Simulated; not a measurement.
input.yaml

```yaml
crystal:
  lattice:
    - [4.0583734772, 0.0, 0.0]
    - [0.0, 5.7394068126, 0.0]
    - [0.0, 0.0, 25.0875602158]
  atoms:
    - { symbol: Sn, position: [0.5, 0.0, 0.3388133372] }
    - { symbol: S, position: [0.5, 0.5, 0.3388133372] }
    - { symbol: Sn, position: [0.0, 0.5, 0.4196975174] }
    - { symbol: S, position: [0.0, 0.0, 0.4196975174] }
    - { symbol: Sn, position: [0.5, 0.0, 0.5119967379] }
    - { symbol: S, position: [0.5, 0.5, 0.5190436531] }
    - { symbol: Sn, position: [0.0, 0.5, 0.5876712194] }
    - { symbol: S, position: [0.0, 0.0, 0.580296168] }
    - { symbol: Cl, position: [0.5, 0.5, 0.7054696445], spin: 1.0 }
basis:
  ecutwfc: 420
kpoints:
  mp_grid: { grid: [7, 5, 1] }
hamiltonian:
  xc: pbesol
scf:
  occupations: { method: gaussian, width: 0.05 }
output:
  forces: true
  stress: true
  eigenvalues: true
  populations: true
  write_density: true
  write_potential: true
  elf: true
  volumetric_format: npy
magnetization:
  spin_polarized: true
efield:
  axis: 3
  dipole_correction: true
  ramp_width: 0.04
```

Command:
```bash
dft run input.yaml --threads 4 --pin off --max-ram 10240MiB --backend cpu --events-out ev --progress --plain --runs-dir out
```

Level of theory: DFT PBEsol, scalar-relativistic, plane waves, PAW.

From the run's log, abridged (iterations and final results):

```
SCF iter   1: F=—  HF=-28404.062140 eV  |F-HF|=—  |Δ(HF+E_count)|=         —  Δρ=1.55e-2 (↑9.27e-3 ↓1.55e-2) dr2=1.41e1  dr2_m=2.42e-1  M=0.017 μB ∫|m|=0.113 μB  β_m=0.30  ethr=3.10e-3  p=0.000 e·Å  D=3.73e-8 V/Å  ΔV_dip= 0.00 eV  dr2_dipole=4.89e0  V_vac-E_F(+/−)=6.18/6.18 eV  ⟨swp⟩=9.9  Hψ=5694  notcnv=0  defer=1
efield: sawtooth ramp at fractional position 0.0021 (placed from the atoms, in the widest stretch of the axis that holds none; the zero of the levels goes with the place), width 0.0400; the density the first Hamiltonian is built on has a dipole p = 0.000 e·Å; the dipole correction subtracts the counter field D = 3.73e-8 V/Å, which shifts the + side's vacuum level by  0.00 eV against the − side's; the planar-averaged density in the ramp window peaks in size at 1.0e-7 e/Å³
spin=Collinear: LDOS preconditioning applied to the charge; magnetization (m = ρ↑ − ρ↓) channel mixes plain (no charge-response kernel on spin).
SCF iter   2: F=—  HF=-28402.108176 eV  |F-HF|=—  |Δ(HF+E_count)|=    1.95e0  Δρ=8.59e-3 (↑7.53e-3 ↓8.59e-3) dr2=4.73e0  dr2_m=1.99e-2  M=0.899 μB ∫|m|=0.922 μB  β_m=1.00  ethr=3.10e-3  p=-0.332 e·Å  D=-1.03e-1 V/Å  ΔV_dip=2.58 eV  dr2_dipole=1.51e-1  V_vac-E_F(+/−)=8.04/5.46 eV  ⟨swp⟩=2.9  Hψ=1886  notcnv=0  defer=68  κ⁻¹=1.0e0(r=1)
SCF iter   3: F=—  HF=-28401.553869 eV  |F-HF|=—  |Δ(HF+E_count)|=   5.54e-1  Δρ=6.61e-3 (↑4.75e-3 ↓6.61e-3) dr2=1.57e0  dr2_m=7.15e-2  M=0.400 μB ∫|m|=0.451 μB  β_m=0.30  ethr=3.10e-3  p=-0.331 e·Å  D=-1.03e-1 V/Å  ΔV_dip=2.57 eV  dr2_dipole=4.35e-1  V_vac-E_F(+/−)=7.81/5.24 eV  ⟨swp⟩=2.2  Hψ=1666  notcnv=0  defer=70  κ⁻¹=3.7e-2(r=2)
SCF iter   4: F=—  HF=-28401.584381 eV  |F-HF|=—  |Δ(HF+E_count)|=   3.05e-2  Δρ=8.17e-3 (↑3.32e-3 ↓8.17e-3) dr2=4.53e0  dr2_m=4.35e-2  M=1.000 μB ∫|m|=1.056 μB  β_m=1.00  ethr=1.81e-3  p=-0.499 e·Å  D=-1.55e-1 V/Å  ΔV_dip=3.88 eV  dr2_dipole=1.39e0  V_vac-E_F(+/−)=8.05/4.17 eV  ⟨swp⟩=2.4  Hψ=1750  notcnv=0  defer=70  κ⁻¹=4.4e-3(r=3)
SCF iter   5: F=—  HF=-28401.296273 eV  |F-HF|=—  |Δ(HF+E_count)|=   2.88e-1  Δρ=4.12e-3 (↑4.12e-3 ↓2.36e-3) dr2=1.16e0  dr2_m=1.01e-2  M=0.836 μB ∫|m|=0.874 μB  β_m=0.30  ethr=1.81e-3  p=-0.427 e·Å  D=-1.32e-1 V/Å  ΔV_dip=3.32 eV  dr2_dipole=3.64e-1  V_vac-E_F(+/−)=7.85/4.53 eV  ⟨swp⟩=1.5  Hψ=1493  notcnv=0  defer=68  κ⁻¹=2.1e-3(r=4)
SCF iter   6: F=—  HF=-28401.301334 eV  |F-HF|=—  |Δ(HF+E_count)|=   5.06e-3  Δρ=7.24e-3 (↑3.29e-3 ↓7.24e-3) dr2=9.54e-1  dr2_m=1.36e-1  M=0.344 μB ∫|m|=0.404 μB  β_m=0.30  ethr=1.33e-3  p=-0.399 e·Å  D=-1.24e-1 V/Å  ΔV_dip=3.10 eV  dr2_dipole=3.13e-1  V_vac-E_F(+/−)=7.79/4.69 eV  ⟨swp⟩=1.0  Hψ=1286  notcnv=0  defer=69  κ⁻¹=5.1e-4(r=5)
SCF iter   7: F=—  HF=-28401.317342 eV  |F-HF|=—  |Δ(HF+E_count)|=   1.60e-2  Δρ=2.62e-3 (↑2.01e-3 ↓2.62e-3) dr2=9.12e-2  dr2_m=2.07e-2  M=0.624 μB ∫|m|=0.654 μB  β_m=0.30  ethr=1.10e-3  p=-0.436 e·Å  D=-1.35e-1 V/Å  ΔV_dip=3.38 eV  dr2_dipole=2.05e-2  V_vac-E_F(+/−)=7.99/4.61 eV  ⟨swp⟩=1.0  Hψ=1380  notcnv=0  defer=70  κ⁻¹=2.8e-4(r=6)
SCF iter   8: F=—  HF=-28401.334295 eV  |F-HF|=—  |Δ(HF+E_count)|=   1.70e-2  Δρ=4.03e-3 (↑1.43e-3 ↓4.03e-3) dr2=2.63e-1  dr2_m=3.70e-2  M=0.457 μB ∫|m|=0.495 μB  β_m=0.30  ethr=1.05e-4  p=-0.429 e·Å  D=-1.33e-1 V/Å  ΔV_dip=3.33 eV  dr2_dipole=8.28e-2  V_vac-E_F(+/−)=7.97/4.64 eV  ⟨swp⟩=1.3  Hψ=1293  notcnv=0  defer=70  κ⁻¹=2.0e-5(r=7)
SCF iter   9: F=—  HF=-28401.337018 eV  |F-HF|=—  |Δ(HF+E_count)|=   2.72e-3  Δρ=1.60e-3 (↑1.12e-3 ↓1.60e-3) dr2=1.50e-1  dr2_m=4.31e-3  M=0.634 μB ∫|m|=0.657 μB  β_m=1.00  ethr=1.05e-4  p=-0.456 e·Å  D=-1.41e-1 V/Å  ΔV_dip=3.54 eV  dr2_dipole=5.34e-2  V_vac-E_F(+/−)=8.09/4.55 eV  ⟨swp⟩=1.5  Hψ=1529  notcnv=0  defer=70  κ⁻¹=6.6e-6(r=8)
SCF iter  10: F=—  HF=-28401.343756 eV  |F-HF|=—  |Δ(HF+E_count)|=   6.74e-3  Δρ=1.61e-3 (↑9.06e-4 ↓1.61e-3) dr2=1.04e-1  dr2_m=2.40e-3  M=0.624 μB ∫|m|=0.647 μB  β_m=0.30  ethr=1.05e-4  p=-0.457 e·Å  D=-1.41e-1 V/Å  ΔV_dip=3.55 eV  dr2_dipole=3.21e-2  V_vac-E_F(+/−)=8.12/4.57 eV  ⟨swp⟩=1.5  Hψ=1555  notcnv=0  defer=70  κ⁻¹=1.1e-5(r=8)
   ...
SCF iter  18: F=—  HF=-28401.340712 eV  |F-HF|=—  |Δ(HF+E_count)|=   8.34e-4  Δρ=6.66e-4 (↑1.60e-4 ↓6.66e-4) dr2=1.73e-2  dr2_m=8.26e-4  M=0.534 μB ∫|m|=0.558 μB  β_m=0.82  ethr=3.31e-6  p=-0.456 e·Å  D=-1.41e-1 V/Å  ΔV_dip=3.54 eV  dr2_dipole=6.45e-3  V_vac-E_F(+/−)=8.14/4.60 eV  ⟨swp⟩=1.5  Hψ=1462  notcnv=0  defer=70
SCF iter  19: F=—  HF=-28401.340830 eV  |F-HF|=—  |Δ(HF+E_count)|=   1.19e-4  Δρ=4.41e-4 (↑1.49e-4 ↓4.41e-4) dr2=1.63e-2  dr2_m=1.51e-4  M=0.532 μB ∫|m|=0.555 μB  β_m=0.91  ethr=3.31e-6  p=-0.458 e·Å  D=-1.42e-1 V/Å  ΔV_dip=3.56 eV  dr2_dipole=5.98e-3  V_vac-E_F(+/−)=8.16/4.60 eV  ⟨swp⟩=1.5  Hψ=1459  notcnv=0  defer=70
SCF iter  20: F=—  HF=-28401.340546 eV  |F-HF|=—  |Δ(HF+E_count)|=   2.85e-4  Δρ=1.64e-4 (↑2.54e-5 ↓1.64e-4) dr2=3.14e-4  dr2_m=3.97e-5  M=0.561 μB ∫|m|=0.582 μB  β_m=0.84  ethr=3.31e-6  p=-0.460 e·Å  D=-1.43e-1 V/Å  ΔV_dip=3.58 eV  dr2_dipole=7.95e-5  V_vac-E_F(+/−)=8.17/4.59 eV  ⟨swp⟩=1.0  Hψ=1276  notcnv=0  defer=70
SCF iter  21: F=—  HF=-28401.340557 eV  |F-HF|=—  |Δ(HF+E_count)|=   1.10e-5  Δρ=8.99e-5 (↑2.13e-5 ↓8.99e-5) dr2=1.00e-4  dr2_m=1.52e-5  M=0.567 μB ∫|m|=0.588 μB  β_m=0.92  ethr=3.61e-7  p=-0.460 e·Å  D=-1.43e-1 V/Å  ΔV_dip=3.58 eV  dr2_dipole=2.91e-5  V_vac-E_F(+/−)=8.17/4.59 eV  ⟨swp⟩=1.5  Hψ=1459  notcnv=0  defer=70
SCF iter  22: F=—  HF=-28401.340567 eV  |F-HF|=—  |Δ(HF+E_count)|=   1.01e-5  Δρ=3.51e-5 (↑1.62e-5 ↓3.51e-5) dr2=4.11e-5  dr2_m=1.42e-6  M=0.568 μB ∫|m|=0.589 μB  β_m=0.81  ethr=1.15e-7  p=-0.460 e·Å  D=-1.43e-1 V/Å  ΔV_dip=3.58 eV  dr2_dipole=1.26e-5  V_vac-E_F(+/−)=8.17/4.59 eV  ⟨swp⟩=1.8  Hψ=1501  notcnv=0  defer=70
SCF iter  23: F=—  HF=-28401.340586 eV  |F-HF|=—  |Δ(HF+E_count)|=   1.95e-5  Δρ=1.60e-5 (↑4.22e-6 ↓1.60e-5) dr2=1.10e-5  dr2_m=2.65e-7  M=0.568 μB ∫|m|=0.589 μB  β_m=0.80  ethr=4.72e-8  p=-0.460 e·Å  D=-1.42e-1 V/Å  ΔV_dip=3.57 eV  dr2_dipole=3.19e-6  V_vac-E_F(+/−)=8.17/4.59 eV  ⟨swp⟩=1.6  Hψ=1517  notcnv=0  defer=70
SCF iter  24: F=—  HF=-28401.340586 eV  |F-HF|=—  |Δ(HF+E_count)|=   4.10e-8  Δρ=2.45e-6 (↑1.96e-6 ↓2.45e-6) dr2=1.78e-7  dr2_m=4.84e-9  M=0.567 μB ∫|m|=0.588 μB  β_m=0.75  ethr=1.26e-8  p=-0.460 e·Å  D=-1.42e-1 V/Å  ΔV_dip=3.57 eV  dr2_dipole=1.50e-9  V_vac-E_F(+/−)=8.17/4.59 eV  ⟨swp⟩=1.0  Hψ=1202  notcnv=0  defer=70
SCF iter  25: F=—  HF=-28401.340587 eV  |F-HF|=—  |Δ(HF+E_count)|=   3.85e-8  Δρ=1.38e-6 (↑6.99e-7 ↓1.38e-6) dr2=5.95e-8  dr2_m=3.95e-9  M=0.567 μB ∫|m|=0.588 μB  β_m=0.76  ethr=1.15e-10  p=-0.460 e·Å  D=-1.43e-1 V/Å  ΔV_dip=3.58 eV  dr2_dipole=2.05e-8  V_vac-E_F(+/−)=8.17/4.59 eV  ⟨swp⟩=21.4  Hψ=10957  notcnv=0
SCF iter  26: F=—  HF=-28401.340587 eV  |F-HF|=—  |Δ(HF+E_count)|=   5.53e-9  Δρ=5.70e-7 (↑3.18e-7 ↓5.70e-7) dr2=9.83e-9  dr2_m=5.99e-10  M=0.567 μB ∫|m|=0.588 μB  β_m=0.70  ethr=6.83e-11  p=-0.460 e·Å  D=-1.43e-1 V/Å  ΔV_dip=3.58 eV  dr2_dipole=4.25e-9  V_vac-E_F(+/−)=8.17/4.59 eV  ⟨swp⟩=8.7  Hψ=7728  notcnv=0
SCF iter  27: F=-28401.340587 eV  HF=-28401.340587 eV  |F-HF|=2.13e-9  |Δ(HF+E_count)|=   1.42e-9  Δρ=2.23e-7 (↑1.90e-7 ↓2.23e-7) dr2=2.25e-9  dr2_m=1.41e-10  M=0.567 μB ∫|m|=0.588 μB  ethr=1.13e-11  p=-0.460 e·Å  D=-1.43e-1 V/Å  ΔV_dip=3.58 eV  dr2_dipole=7.41e-10  V_vac-E_F(+/−)=8.17/4.59 eV  ⟨swp⟩=8.2  Hψ=7426  notcnv=0
SCF 1 converged in 27 iterations: F = -28401.340587 eV  dr2 = 2.25e-9
WARN: The output density's exchange-correlation potential varies sharply where the density is thin. Do not read a vacuum level from v_tot or v_xc, or from such a field of the output density. On a cell that repeats whose density bears no net charge and no dipole along the vacuum's axis use v_es (v_loc + v_h of the components); under efield.dipole_correction with no amplitude use v_es + v_field, which holds any external_charges[].barrier, or the levels of the report's work_function block, which leave it out; under a non-zero efield.amplitude the vacuum is tilted and has no level; on a cell that repeats and bears such a dipole with no correction it is tilted too, and efield.dipole_correction wi ...
SCF converged after 27 iterations
Magnetization: 0.5668 μB (43.7834 up, 43.2166 down)
Absolute magnetization: 0.5827 μB (∫|ρ↑−ρ↓|, with the PAW one-centre terms)
Spin contamination: 0.0257 ħ² per cell (⟨S²⟩ above its minimum at these occupations)
Per-site moments (μB) at R_I (Å): [(0.00157271, 1.18375265), (0.01024370, 1.18375265), (0.00455142, 1.18375265), (0.00693175, 1.18375265), (0.00848299, 1.09554010), (0.02392735, 1.09773400), (0.01575591, 1.09773400), (0.02772402, 1.09554010), (0.42322462, 1.47875638)]
Free energy (F): -28401.340587 eV
Harris-Foulkes:  -28401.340587 eV  (|F-HF|=2.13e-9)
Internal energy: -28401.332448 eV  (E = F + TS)
E sigma→0 (E₀):  -28401.336517 eV
Entropy (-TS):   -0.008139 eV (-0.904 meV/atom)
Fermi energy:    -1.305616 eV
Dipole field:    D = -0.142527 V/Å  (p = -0.460270 e·Å, saw-weighted, corrected)
Work function:   Φ+ = 8.1662 eV   Φ− = 4.5905 eV
Levels:          The Fermi level and band energies are counted from a zero that moves with the ramp; work functions are not
--- Per-component energies (eV) ---
  E_band       = -1198.426173
  E_kinetic    = 1316.418368
  E_local      = -51563.176702  (includes V_loc(G=0)·N_el)
  E_nonlocal   = 19.866304
  E_hartree    = 25652.479971
  E_xc         = -2002.521248
  E_vxc        = -850.264785  (∫ρ·V_xc dr)
  E_paw        = -19225.440678  (= ΣΔE_a)
  E_vpaw       = -1414.406915  (= ΣTr[D̂ρ^β])
  E_aug_tail   = 0.000099  (compensation charges beyond the density's cutoff)
  E_efield     = 0.032800  (sawtooth field / dipole correction)
  E_vefield    = -11.828498  (∫n·V_field dr)
  E_ewald      = 17399.543048
  E_core_change = 1.465588  (= ΣΔE_core)
  E_smearing   = -0.008139  (= −TS)
--- Forces (eV/Å), atoms counted from 1 ---
  atom   1  Sn     0.00000000     0.00000000     0.94987952
  atom   2  S      0.00000000     0.00000000     1.14061751
  atom   3  Sn     0.00000000     0.00000000    -0.90100059
  atom   4  S      0.00000000     0.00000000    -1.03808779
  atom   5  Sn     0.00000000     0.00000000     0.32217139
  atom   6  S      0.00000000     0.00000000    -0.61762303
  atom   7  Sn     0.00000000     0.00000000     1.37946816
  atom   8  S      0.00000000     0.00000000    -0.15017469
  atom   9  Cl     0.00000000     0.00000000    -1.08525008
--- Stress (GPa, compression-positive) ---
       -1.748535       0.000000       0.000000
        0.000000      -1.003245       0.000000
        0.000000       0.000000      -2.085901
  P = ⅓ Tr σ = -1.6126 GPa (-16.126 kbar)
--- Band table (eV; the first three rows and the last of 24) ---
  k-point 0 ↑: bands = ["-22.8339", "-22.8182", "-22.7888", "-22.7780", "-22.7683", "-22.5703", "-22.5465", "-22.5330", "-22.5309", "-22.5269", "-22.4656", "-22.4423", "-22.4273", "-22.4259", "-22.4163", "-22.4100", "-22.3769", "-22.3715", "-22.3591", "-22.3483", "-14.8250", "-14.2221", "-13.8877", "-13.2720", "-13.0945", "-8.3516", "-7.4128", "-7.3742", "-6.5857", "-6.1405", "-5.9128", "-4.6328", "-4.2947", "-4.1666", "-3.8363", "-3.6486", "-3.1200", "-2.7337", "-2.6759", "-2.5833", "-1.8503", "-1.8106", "-1.6640", "-1.5606", "0.0631", "1.1214", "1.4049", "1.4461", "2.4607", "2.5255", "2.5840", "2.8759", "3.0610"]
  k-point 1 ↑: bands = ["-22.8337", "-22.8182", "-22.7888", "-22.7768", "-22.7683", "-22.5692", "-22.5465", "-22.5331", "-22.5305", "-22.5269", "-22.4630", "-22.4426", "-22.4265", "-22.4257", "-22.4160", "-22.4107", "-22.3775", "-22.3719", "-22.3587", "-22.3482", "-14.7233", "-14.1633", "-13.8872", "-13.4218", "-13.1622", "-8.6112", "-7.8815", "-7.7784", "-6.6890", "-5.6163", "-5.1415", "-4.5237", "-4.0526", "-3.7775", "-3.6577", "-3.2347", "-2.9800", "-2.6858", "-2.6474", "-2.5514", "-1.8498", "-1.7858", "-1.6480", "-1.4631", "-0.0882", "0.6288", "1.3313", "1.3714", "1.9348", "2.2031", "2.3516", "2.5994", "2.7797"]
  k-point 2 ↑: bands = ["-22.8334", "-22.8183", "-22.7888", "-22.7749", "-22.7684", "-22.5673", "-22.5467", "-22.5333", "-22.5299", "-22.5269", "-22.4588", "-22.4432", "-22.4253", "-22.4234", "-22.4180", "-22.4111", "-22.3786", "-22.3724", "-22.3580", "-22.3480", "-14.4594", "-14.1060", "-13.8869", "-13.6892", "-13.3115", "-8.7813", "-8.4781", "-7.9033", "-7.4558", "-4.2786", "-4.2458", "-3.8108", "-3.8039", "-3.5476", "-3.4699", "-3.3470", "-2.8044", "-2.4987", "-2.3615", "-1.9103", "-1.8488", "-1.7341", "-1.3259", "-1.1021", "-0.2555", "0.0538", "0.7147", "0.9957", "1.1107", "1.3459", "1.6458", "1.7129", "1.9772"]
  k-point 11 ↓: bands = ["-22.8293", "-22.8118", "-22.7943", "-22.7717", "-22.7674", "-22.5509", "-22.5504", "-22.5381", "-22.5308", "-22.5193", "-22.4586", "-22.4268", "-22.4249", "-22.4100", "-22.4089", "-22.3979", "-22.3765", "-22.3742", "-22.3730", "-22.3257", "-13.8618", "-13.7172", "-13.3801", "-13.2340", "-12.9916", "-8.8420", "-8.7292", "-8.3175", "-8.1796", "-5.5199", "-5.1252", "-4.8058", "-4.2882", "-3.9639", "-3.6730", "-3.4878", "-3.4200", "-2.3093", "-2.1752", "-2.0029", "-1.8353", "-1.7308", "-1.3861", "-1.3253", "-0.3639", "0.1251", "0.7575", "0.9827", "1.1464", "1.3597", "1.5697", "1.7250", "2.4101"]
--- Löwdin populations: 9 sites ---
  site symbol q [e]    m [muB]
     0     Sn     13.5325     0.0045
     1      S      6.4261     0.0129
     2     Sn     13.5681     0.0064
     3      S      6.3292     0.0077
     4     Sn     13.5599     0.0143
     5      S      6.3365     0.0291
     6     Sn     13.3997     0.0120
     7      S      6.2900     0.0361
     8     Cl      7.2538     0.4422
  spilling = 0.003497 (of n_electrons = 87.000000)
```

The calculation finished and met its thresholds.

The run took 69 s on 4 threads of Intel(R) Xeon(R) Platinum 8259CL CPU @ 2.50GHz (Skylake/Cascade Lake) (shared host), peak memory 1.5 GiB.